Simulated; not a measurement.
The system is YZn.

```xyz
2
Lattice="3.5600 0.0000 0.0000 0.0000 3.5600 0.0000 0.0000 0.0000 3.5600" Properties=species:S:1:pos:R:3 pbc="T T T"
Y     0.0000    0.0000    0.0000
Zn    1.7800    1.7800    1.7800
```

- Program: an electronic-structure code
- Task: relaxation of cell and atoms
- Functional: LDA
- Potentials or basis: built-in PAW
- Cutoff: 420 eV (not typed: the program's choice for these potentials)
- k mesh: 8 × 8 × 8
- Occupations: fermi-dirac, width 0.05 eV
- Spin: no spin polarisation

At the start: volume 22.56 Å³/atom.

Problem. How do energy, volume and symmetry change on relaxing?

Solution. It ends after 5 steps and the volume is 21.00 Å³/atom (-6.9 %); space group Pm-3m (No. 221, to 0.05 Å).

Step by step:
```csv
step,energy change (eV),largest force (eV/Å),volume (Å³)
1,0.0000,0.0000,45.12
2,-0.0378,0.0000,40.74
3,-0.0465,0.0000,42.13
4,-0.0466,0.0000,42.01
5,-0.0463,0.0000,42.01
```

Final structure:
```xyz
2
Lattice="3.4763 0.0000 0.0000 0.0000 3.4763 0.0000 0.0000 0.0000 3.4763" Properties=species:S:1:pos:R:3 pbc="T T T"
Y     0.0000    0.0000    0.0000
Zn    1.7381    1.7381    1.7381
```

Caveat: the plane-wave basis is chosen anew once the cell has moved, so the energies of steps on either side of that aren't comparable; the PAW data sets come from PBE, with cores solved anew for the run's functional, which leaves a small shift of forces and pressure.

Cost: the LDA cell relaxation behind this (2 atoms in its input) took 2.2 s of wall time on 2 threads of Intel Xeon 6975P-C (Granite Rapids), with a peak memory of 0.36 GiB. Launch command: `dft run input.yaml --threads 2 --pin off --max-ram 5632MiB --backend cpu --events-out ev --progress --plain --runs-dir out`. The host was shared with other jobs. The program was a development build.
